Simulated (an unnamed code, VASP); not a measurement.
Two plane-wave programs on AlGaN2

INCAR

```
ALGO = Normal
EDIFF = 1E-7
EDIFFG = -0.005
ENCUT = 600
GGA = PS
IBRION = 2
ISIF = 3
ISMEAR = 0
LASPH = T
LCHARG = F
LREAL = F
LWAVE = F
NELM = 100
NSW = 100
PREC = Accurate
SIGMA = 0.02
```

KPOINTS

```
k-points
0
Gamma
  8 8 6
```

File POSCAR:

```
AlGaN2
1.0
    3.1408770487      0.0000000000      0.0000000000
    0.0000000000      3.1408770487      0.0000000000
    0.0000000000      0.0000000000      4.4238379400
Al Ga N
1 1 2
Direct
    0.5000000000      0.5000000000      0.5000000000
    0.0000000000      0.0000000000      0.0000000000
    0.5000000000      0.0000000000      0.7382648100
    0.0000000000      0.5000000000      0.2617351900
```

Input for the unnamed code:

```yaml
crystal:
  lattice:
    - [3.1408770487, 0.0, 0.0]
    - [0.0, 3.1408770487, 0.0]
    - [0.0, 0.0, 4.42383794]
  atoms:
    - { symbol: Al, position: [0.5, 0.5, 0.5] }
    - { symbol: Ga, position: [0.0, 0.0, 0.0] }
    - { symbol: "N", position: [0.5, 0.0, 0.73826481] }
    - { symbol: "N", position: [0.0, 0.5, 0.26173519] }
basis:
  ecutwfc: 420
kpoints:
  mp_grid: { grid: [8, 8, 6] }
hamiltonian:
  xc: pbesol
scf:
  occupations: { method: gaussian, width: 0.02 }
output:
  forces: true
  stress: true
  eigenvalues: true
  write_density: true
  write_potential: true
  elf: true
  volumetric_format: npy
relax:
  adjacent_minimum: "off"
  f_tol: 0.005
  max_steps: 80
  cell: { stress_tol: 0.05 }
```

The cell comes from a database or a generator and needn't be the stable form of this composition.

Alike in both runs: task relaxation of cell and atoms; functional PBEsol; k mesh 8 × 8 × 6; occupations gaussian, width 0.02 eV; no spin polarisation.

```csv
,VASP,unnamed code
version,VASP 6.6.1,unnamed code
potentials or method,"VASP PAW PBE potentials, release 64 (Al, Ga_d, N)","scalar-relativistic, plane waves, PAW"
plane-wave cutoff (eV),600,420
valence electrons in the cell,26,26
```

|  | VASP | unnamed code | unnamed code less VASP |
| --- | --- | --- | --- |
| gap on the k mesh at the Fermi level, each at its own relaxed structure (eV) | 2.81 | 2.78 | -0.030 |
| relaxed volume (Å³/atom) | 10.90 | 10.92 | +0.017 |
| relaxed cell length with the largest relative difference (Å) | 3.141 | 3.143 | +0.0018 |

Caveats: the PAW data sets were made with another functional, which shifts forces and pressure a little (VASP). A hybrid or GW would open this gap; PBEsol tends to underestimate it. A k mesh can miss the band edges.

Time and hardware:

- unnamed code: 18 s of wall time on 1 thread of an Intel Xeon Platinum 8488C (Sapphire Rapids), started by `dft run input.yaml --threads 1 --pin off --max-ram 3072MiB --backend cpu --events-out ev --progress --plain --runs-dir out`.

Each time is that of a single run on a shared host, so it is rough. The unnamed code's time covers its whole relaxation, of 4 steps. The unnamed code was a development build. These times show the scale of the cost.
